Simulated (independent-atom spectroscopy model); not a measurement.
# Ion backscattering of KCrS₂

Material: KCrS₂, density 3.224 g/cm³ (from a cell in the Crystallography Open Database). Simulated ion backscattering from a thin film (Rutherford cross sections with L'Ecuyer screening, mean atomic weights, no energy loss or resonances); ideal resolution, and atoms about as light as the ion give no peak.

Conditions: 2 MeV ⁴He ions, scattering angle 150°.

```csv
energy (keV),assignment,relative intensity,kinematic factor,cross section (b/sr)
1252,S,87.5,0.6259,0.370
1363,K,62.2,0.6815,0.526
1500,Cr,100.0,0.7498,0.846
```

**Question.** How do the shares of the listed intensity compare with the atomic fractions?

**Answer.** Cr: 40.0 % of the intensity, 25.0 % of the atoms; S: 35.0 % of the intensity, 50.0 % of the atoms; K: 24.9 % of the intensity, 25.0 % of the atoms. The Rutherford cross section grows roughly as Z².
